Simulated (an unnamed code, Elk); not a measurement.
**Bands of BeNi**

```
Be Ni
1.0
     2.58700    0.00000    0.00000
     0.00000    2.58700    0.00000
     0.00000    0.00000    2.58700
Be Ni
1 1
Direct
  0.00000 0.00000 0.00000
  0.50000 0.50000 0.50000
```

Atom numbers follow the list: Be1, Ni2.

The cell is the one relaxed in the Materials Project (mp-1033), not relaxed further here; entries there can be hypothetical.

Spin polarisation is left out, and whether a magnetic state lies lower isn't shown here.

Theory: DFT, PBE, all-electron APW+lo, Dirac cores, scalar-relativistic bands with second-variational spin-orbit coupling (Elk 11.2.3 with local patches).

The runs use a Γ-centred 11×11×11 k mesh, Fermi–Dirac smearing of 0.0544 eV, R·Kmax = 8 on the mean sphere radius, lmax = 10, no spin polarisation; the unnamed code's LAPW agrees with Elk's plain run of this crystal in finding no gap (where the two part, Elk's levels and gaps are left out); second-variational spin–orbit splittings of p shells run somewhat low.

Points in fractions of the reciprocal vectors of this cell: Γ (0, 0, 0), X (0, 0.5, 0), M (0.5, 0.5, 0), R (0.5, 0.5, 0.5). The path joins them by straight lines in the order Γ–X–M–Γ–R–X–R–M; legs that retrace an earlier one aren't tabulated. Energies are in eV from the Fermi level.

Is there a gap?

none: bands cross the Fermi level, a metal.

List the levels between -20 and 10 eV at the symmetry points.


Γ: -10.55 (×2), -3.69 (×4), -1.41 (×4), -1.26 (×2), 6.88 (×2), 6.98 (×4)
X: -6.92 (×2), -5.05 (×2), -3.26 (×2), -2.46 (×2), -2.37 (×2), -1.27 (×2), -0.01 (×2)
M: -5.04 (×2), -3.37 (×2), -2.25 (×2), -2.17 (×2), -2.06 (×2), -1.97 (×2), -0.75 (×2), 4.96 (×2), 5.93 (×2)
R: -4.78 (×4), -4.70 (×2), -0.72 (×4), 5.54 (×2), 5.77 (×4), 6.06 (×4), 6.14 (×2), 8.48 (×2)

Wall times with 2 atoms in the input: unnamed code, 10 s, on one thread (processor not recorded). The unnamed code was a development build.
